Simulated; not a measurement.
## ZrGeSe: strain energy, fitted

ZrGeSe, P4/nmm, a = 3.719 Å, c = 8.375 Å. The structure is a COD entry; whether it is the stable form wasn't checked. The program: r2SCAN, PAW, 500 eV, Γ-centred 10×10×4 mesh on 6 atoms, Gaussian smearing 0.10 eV; no spin polarisation. Series: uniaxial strain along c, with a, b and atoms relaxed; x is the strain in per cent. y is the free energy over the unstrained cell, V0 = 19.301 Å³/atom.

| x (%) | y (meV/atom) |
| --- | --- |
| -4.5 | 19.69 |
| -3.0 | 7.96 |
| -1.5 | ? |
| 0.0 | 0.00 |
| 1.5 | 1.15 |
| 3.0 | 3.90 |

Problem. Fit y = c2 x² + c3 x³ to the other rows, turn c2 into a modulus, and predict the missing energy.

Solution. Least squares on the rows shown. y = 0.65113 x² − 0.071974 x³. In eV per unit strain² c2 is 6.511; this is Young's modulus along the axis (E = ½ Y V0 ε²): 2 × 6.511 × 160.2 / (19.301) = 108 GPa. At x = -1.5 the fit asked for gives 1.71 meV/atom. The run gave 1.81 meV/atom, so the fit is 0.10 meV/atom too low, within twice the rms miss on the fitted rows (0.09 meV/atom).

1 further run of this set didn't finish or converge.

Wall times with 6 atoms in the input, where recorded: r2SCAN single point, 1.7 min; r2SCAN cell relaxation (5 runs), 3 to 5.2 min each. They ran on one thread of various Arm Neoverse and Intel Xeon processors. Each time covers all that its run computed. The hosts were shared, and the program was a development build.
